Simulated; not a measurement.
**TaF3: response to strain**

TaF3 is deformed so: equal xx and yy strain of +2 %. What stress and forces result, by LAPW, PAW and all-electron datasets made for the crystal?

Program: an electronic-structure code. Level of theory: DFT LDA, scalar-relativistic. These are calculated values, not measurements.

### 1 The structure to begin with

It takes space group Pm-3m (No. 221, cubic). The conventional cell has a = 3.901 Å, b = 3.901 Å, c = 3.901 Å, α = 90.00°, β = 90.00°, γ = 90.00°. Ta (site symmetry m-3m) is surrounded by 6 F at 1.95 Å. F (site symmetry 4/mmm) has 2 Ta at 1.95 Å in its first shell of neighbours.

Coordinates:

```cif
data_structure
_symmetry_space_group_name_H-M 'P 1'
_symmetry_Int_Tables_number 1
_cell_length_a 3.9012
_cell_length_b 3.9012
_cell_length_c 3.9012
_cell_angle_alpha 90.000
_cell_angle_beta 90.000
_cell_angle_gamma 90.000
_cell_volume 59.37
loop_
_atom_site_label
_atom_site_type_symbol
_atom_site_fract_x
_atom_site_fract_y
_atom_site_fract_z
_atom_site_occupancy
Ta1 Ta 0.00000 0.00000 0.00000 1
F1 F 0.50000 0.00000 0.00000 1
F2 F 0.00000 0.50000 0.00000 1
F3 F 0.00000 0.00000 0.50000 1
```

Atoms are numbered in the order of the input: Ta1, F2, F3, F4.

### 2 After the deformation

Space group Pm-3m before, P4/mmm after.

### 3 Full-potential LAPW

input.yaml reads:

```yaml
crystal:
  lattice:
    - [3.979224, 0.0, 0.0]
    - [0.0, 3.979224, 0.0]
    - [0.0, 0.0, 3.9012]
  atoms:
    - { symbol: Ta, position: [0.0, 0.0, 0.0] }
    - { symbol: F, position: [0.5, 0.0, 0.0] }
    - { symbol: F, position: [0.0, 0.5, 0.0] }
    - { symbol: F, position: [0.0, 0.0, 0.5] }
kpoints:
  mp_grid: { grid: [7, 7, 7] }
  band_path:
    path:
      - [0.0, 0.0, 0.0]
      - [0.0, 0.5, 0.0]
      - [0.5, 0.5, 0.0]
      - [0.0, 0.0, 0.0]
      - [0.0, 0.0, 0.5]
      - [0.0, 0.5, 0.5]
      - [0.5, 0.5, 0.5]
      - [0.0, 0.0, 0.5]
      - [0.0, 0.5, 0.0]
    npoints: 5
scf:
  occupations: { method: fermi_dirac, width: 0.03 }
hamiltonian:
  xc: lda
  pseudopotentials: { kind: all_electron, lapw: { basis_error: 0.001 } }
output:
  forces: true
  stress: true
  eigenvalues: true
```

Command:

```sh
$ dft run input.yaml --threads 1 --pin off --max-ram 4096MiB --backend cpu --events-out ev --progress --plain --runs-dir out
```

What it wrote, shortened:

```text
LAPW: plane waves up to 11.507 Å⁻¹, error target 1.0e-3 eV per atom; small_component_spin mean_spin; F in spheres of 0.840 Å, 9 of its electrons in bands, Dirac shells []; Ta in spheres of 1.111 Å, 45 of its electrons in bands, Dirac shells []
[...]
Pseudopotentials: kind: all_electron
Pseudopotential: Ta, LAPW, valence charge 45, Koelling and Harmon's equation, gaussian nucleus
Pseudopotential: F, LAPW, valence charge 9, Koelling and Harmon's equation, gaussian nucleus
Functional definition: SPW92
[...]
Crystal: 4 atoms, lattice volume = 61.772 Å³
Basis set: ecut = 504.47170163542177 eV, 1591 PW (Γ), exchange–correlation at level 2
Bands: 44, of which v1, the nominal top of the filled ones, is band 36 counted from 1 (35 counted from 0)
Symmetry: 16 space group operations
Space group: P4/mmm (ITA 123), of the structure as read, at distance tolerance 4.0e-5 Å
k-points: 40 of 343
[...]
SCF iter   1: F=—  HF=-432434.704820 eV  |F-HF|=—  |Δ(HF+E_count)|=         —  Δρ=6.10e-2  dr2=2.19e0  ethr=3.04e-3  ⟨swp⟩=2.0  Hψ=11207  notcnv=0
[...]
the basis was enlarged: its passes take 253.6 KiB over the memory plan, 1 of 1 planned eigensolver slots
[...]
SCF iter  11: F=-432433.391006 eV  HF=-432433.391006 eV  |F-HF|=0.00e0  |Δ(HF+E_count)|=   8.50e-9  Δρ=1.13e-6  dr2=7.57e-10  ethr=2.72e-10  ⟨swp⟩=3.0  Hψ=5072  notcnv=0
[...]
NSCF: frozen V_eff on 41 k-points
SCF converged after 11 iterations
Free energy (F): -432433.391006 eV
[...]
E sigma→0 (E₀):  -432433.383303 eV
Entropy (-TS):   -0.015406 eV (-3.852 meV/atom)
Fermi energy:    10.898627 eV
[...]
--- Forces (eV/Å), atoms counted from 1 ---
  atom   1  Ta    -0.00000000    -0.00000000     0.00000000
  atom   2  F     -0.00000000     0.00000000     0.00000000
  atom   3  F     -0.00000000     0.00000000     0.00000000
  atom   4  F      0.00000000     0.00000000     0.00000000
[...]
--- Stress (GPa, compression-positive) ---
        6.410575       0.000000       0.000000
        0.000000       6.410575       0.000000
        0.000000       0.000000      13.531806
  P = ⅓ Tr σ = 8.7843 GPa (87.843 kbar)
--- Band table (eV; the first three rows and the last of 40) ---
[...]
```

It took 41 s on 1 thread of Intel Xeon 6975P-C (Granite Rapids), shared host; peak memory 0.68 GiB.

Result: pressure 8.78 GPa; no gap.

### 4 PAW with frozen cores

input.yaml reads:

```yaml
crystal:
  lattice:
    - [3.979224, 0.0, 0.0]
    - [0.0, 3.979224, 0.0]
    - [0.0, 0.0, 3.9012]
  atoms:
    - { symbol: Ta, position: [0.0, 0.0, 0.0] }
    - { symbol: F, position: [0.5, 0.0, 0.0] }
    - { symbol: F, position: [0.0, 0.5, 0.0] }
    - { symbol: F, position: [0.0, 0.0, 0.5] }
kpoints:
  mp_grid: { grid: [7, 7, 7] }
scf:
  occupations: { method: fermi_dirac, width: 0.03 }
hamiltonian:
  xc: lda
  pseudopotentials: { kind: paw }
output:
  forces: true
  stress: true
  eigenvalues: true
  efg: { contact_densities: true }
```

Command:

```sh
$ dft run input.yaml --threads 1 --pin off --max-ram 4096MiB --backend cpu --events-out ev --progress --plain --runs-dir out
```

What it wrote, shortened:

```text
Ta: output.efg is read without spin–orbit coupling, which moves field gradients at and beside such atoms by some per cent and up to a factor of two; PAW files take it under magnetization.noncollinear and magnetization.spin_orbit
[...]
Pseudopotentials: kind: paw
Pseudopotential: Ta, paw, valence charge 13, recommended cutoff 420 eV (normal)
Pseudopotential: F, paw, valence charge 7, recommended cutoff 420 eV (normal)
[... 1 set-up line as earlier in the session ...]
[...]
Crystal: 4 atoms, lattice volume = 61.772 Å³
Basis set: ecut = 420 eV, 1229 PW (Γ)
Bands: 21, of which v1, the nominal top of the filled ones, is band 17 counted from 1 (16 counted from 0)
[... 2 set-up lines as earlier in the session ...]
k-points: 40 of 343
[...]
--- PAW observables at the nuclei: V_zz in 10²¹ V/m², potentials from the cell's mean, atoms counted from 1 ---
  atom   1  Ta V_zz =    -7.615912   η = 0.0000   by run symmetry: allowed
            electrostatic potential = -14485.637576 V   contact ρ = 8123543.463385 e/Å³
  atom   2  F  V_zz =    +8.043517   η = 0.0077   by run symmetry: allowed
            electrostatic potential = -736.490922 V   contact ρ = 3084.148309 e/Å³
  atom   3  F  V_zz =    +8.043517   η = 0.0077   by run symmetry: allowed
            electrostatic potential = -736.490922 V   contact ρ = 3084.148309 e/Å³
  atom   4  F  V_zz =    +6.837716   η = 0.0000   by run symmetry: allowed
            electrostatic potential = -736.225636 V   contact ρ = 3084.170802 e/Å³
--- Band table (eV; the first three rows and the last of 40) ---
  k-point 0: bands = ["-61.0027", "-27.8618", "-27.7613", "-27.7613", "-19.3063", "-18.8640", "-18.7118", "-0.8100", "-0.8100", "-0.8057", "0.0800", "0.0800", "0.2448", "0.3301", "0.3301", "0.3403", "7.9081", "7.9081", "7.9336", "8.5418", "11.3516"]
[...]
```

Wall time 2.6 s (1 thread of Intel Xeon 6975P-C (Granite Rapids), shared host); peak memory 0.46 GiB.

In short: pressure 8.80 GPa; no gap; Vzz Ta1 -7.62 (η = 0.00), F2 8.04 (η = 0.01), F4 6.84 (η = 0.00) (10²¹ V/m²).

### 5 Datasets made for this crystal

input.yaml, as its differences from that of step 4:

```diff
@@ -16,3 +16,3 @@
   xc: lda
-  pseudopotentials: { kind: paw }
+  pseudopotentials: { kind: all_electron, datasets: crystal }
 output:
```

Command:

```sh
$ dft run input.yaml --threads 1 --pin off --max-ram 4096MiB --backend cpu --events-out ev --progress --plain --runs-dir out
```

What it wrote, shortened:

```text
[...]
band count auto-derived: 30 (N_el = 48.0; filled up to band 24; 29 by the electrons, moments and atoms)
Ta: output.efg is read without spin–orbit coupling, which moves field gradients at and beside such atoms by some per cent and up to a factor of two; PAW files take it under magnetization.noncollinear and magnetization.spin_orbit
[...]
[... 1 set-up line as earlier in the session ...]
Pseudopotential: Ta, paw, valence charge 27, recommended cutoff 540 eV (normal), Koelling and Harmon's equation, gaussian nucleus
Pseudopotential: F, paw, valence charge 7, recommended cutoff 540 eV (normal), Koelling and Harmon's equation, gaussian nucleus
[... 1 set-up line as earlier in the session ...]
[...]
Crystal: 4 atoms, lattice volume = 61.772 Å³
Basis set: ecut = 540 eV, 1775 PW (Γ)
Bands: 30, of which v1, the nominal top of the filled ones, is band 24 counted from 1 (23 counted from 0)
[... 1 set-up line as earlier in the session ...]
[...]
--- Stress (GPa, compression-positive) ---
        6.410064       0.000000       0.000000
        0.000000       6.410064       0.000000
        0.000000       0.000000      13.531249
  P = ⅓ Tr σ = 8.7838 GPa (87.838 kbar)
--- PAW observables at the nuclei: V_zz in 10²¹ V/m², potentials from the cell's mean, atoms counted from 1 ---
  atom   1  Ta V_zz =    -6.575986   η = 0.0000   by run symmetry: allowed
            electrostatic potential = -14479.251501 V   contact ρ = 8119407.807194 e/Å³
  atom   2  F  V_zz =    +8.017890   η = 0.0082   by run symmetry: allowed
            electrostatic potential = -734.420255 V   contact ρ = 3085.138086 e/Å³
  atom   3  F  V_zz =    +8.017890   η = 0.0082   by run symmetry: allowed
            electrostatic potential = -734.420255 V   contact ρ = 3085.138086 e/Å³
  atom   4  F  V_zz =    +6.839675   η = 0.0000   by run symmetry: allowed
            electrostatic potential = -734.140758 V   contact ρ = 3085.156533 e/Å³
--- Band table (eV; the first three rows and the last of 40) ---
[...]
```

Wall time 13 s (1 thread of Intel Xeon 6975P-C (Granite Rapids), shared host); peak memory 0.81 GiB.

This run gives: pressure 8.78 GPa; no gap; Vzz Ta1 -6.58 (η = 0.00), F2 8.02 (η = 0.01), F4 6.84 (η = 0.00) (10²¹ V/m²).

### 6 Side by side

Stress (GPa, compression positive):

```
          method    xx    yy     zz    yz    xz    xy
            LAPW  6.41  6.41  13.53  0.00  0.00  0.00
             PAW  6.42  6.42  13.58  0.00  0.00  0.00
crystal datasets  6.41  6.41  13.53  0.00  0.00  0.00
```

| method | pressure (GPa) | Vzz Ta1 (10²¹ V/m²) | Vzz F2 (10²¹ V/m²) | Vzz F4 (10²¹ V/m²) | SCF cycles, by the record's count |
| --- | --- | --- | --- | --- | --- |
| LAPW | 8.78 | – | – | – | 11 |
| PAW | 8.80 | -7.62 | 8.04 | 6.84 | 9 |
| crystal datasets | 8.78 | -6.58 | 8.02 | 6.84 | 10 |

### 7 Outcome

```
                                 quantity                                           value
                                 pressure  LAPW 8.78, PAW 8.80, crystal datasets 8.78 GPa
largest shear or deviatoric stress (LAPW)                                        4.75 GPa
```

The largest part of the stress beyond the pressure is 4.75 GPa in size, in the zz component; the atoms are carried along and not relaxed. No run of the undeformed cell stands beside it, so pressure and stress hold what the given cell had before the change, as far as its symmetry allows. PAW: stress within 0.05 GPa of LAPW. Crystal datasets: stress within 0.01 GPa of LAPW. Spin-orbit coupling is left out, though the cell holds Ta; in elements this heavy it can shift bands and gaps by tenths of an eV.
